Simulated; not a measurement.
**AgI: convergence with the PAW cutoff**

An exercise on one series of results from a longer session: the logs are not shown, and one member is left open.

The COD entry's cell or inner coordinates are ideal or old and differ from later refinements, so a difference from it is no clean test against experiment.

Computed with an electronic-structure code (DFT, PBE, PAW with the program's default frozen-core files, scalar-relativistic, unless a step's input says otherwise).

### The system as given

It takes space group F-43m (No. 216, cubic). Conventional cell: a = 6.473 Å, b = 6.473 Å, c = 6.473 Å, α = 90.00°, β = 90.00°, γ = 90.00°. Ag (site symmetry -43m) is surrounded by 4 I at 2.80 Å. I (site symmetry -43m) has 4 Ag at 2.80 Å in its first shell of neighbours.

As a file:

```
CELL_PARAMETERS angstrom
0.00000 3.23650 3.23650
3.23650 0.00000 3.23650
3.23650 3.23650 0.00000
ATOMIC_POSITIONS crystal
Ag 0.00000 0.00000 0.00000
I 0.75000 0.75000 0.75000
```

The geometry is a database entry used as it stands. It may stem from high pressure or temperature, or be incomplete, so it serves as a test cell.

Atoms are numbered in the order of the input: Ag1, I2.

The first run:

File input.yaml:

```yaml
crystal:
  lattice:
    - [0.0, 3.2365, 3.2365]
    - [3.2365, 0.0, 3.2365]
    - [3.2365, 3.2365, 0.0]
  atoms:
    - { symbol: Ag, position: [0.0, 0.0, 0.0] }
    - { symbol: I, position: [0.75, 0.75, 0.75] }
kpoints:
  mp_grid: { grid: [7, 7, 7] }
scf:
  occupations: { method: fermi_dirac, width: 0.01 }
hamiltonian:
  xc: pbe
  pseudopotentials: { kind: paw }
output:
  forces: true
  stress: true
  eigenvalues: true
  efg: { contact_densities: true }
basis:
  ecutwfc: 250
```

The run is started by

```console
$ dft run input.yaml --threads 1 --pin off --max-ram 2048MiB --backend cpu --events-out ev --progress --plain --runs-dir out
```

Among the steps run: With PAW files, cutoff 250 eV; With PAW files, cutoff 300 eV; With PAW files, cutoff 350 eV; With PAW files, cutoff 600 eV; With PAW files, cutoff 800 eV.

One of the session's tables, all rows but one given; the rest of the session is left out.

It belongs to the step «The sweep in one table». 

| cutoff (eV) | pressure (GPa) | gap on the k mesh (eV) |
| --- | --- | --- |
| 250 | 2.73 | 1.37 |
| 300 | ? | ? |
| 350 | 2.24 | 1.34 |
| 600 | 2.23 | 1.34 |
| 800 | 2.23 | 1.34 |

**Question.** Estimate the row for cutoff (eV) = 300.

Worked estimate for «pressure (GPa)». A straight line through the neighbours (250, 2.73) and (350, 2.24) gives 2.73 + (2.24 − 2.73) × (300 − 250) / (350 − 250) = 2.49; a parabola fitted to 3 rows on both sides gives 2.45.

The run gave: pressure (GPa): 2.27; gap on the k mesh (eV): 1.35. In «pressure (GPa)» the line misses by +0.22 and the parabola by +0.18. Between these rows the values bend or scatter more than so simple an estimate can follow.

Energies are those extrapolated to zero smearing.

Limits of these values: Warnings in the runs' records: gradients without spin orbit, cutoff below recommended.

Run times: 5 timed runs behind this (inputs of 2 atoms) took 1.4 to 2.7 s of wall time each (median 1.6 s), on one thread of AMD EPYC 9R45 (Zen 5). The hosts were shared, so the times are rough. The program was a development build.
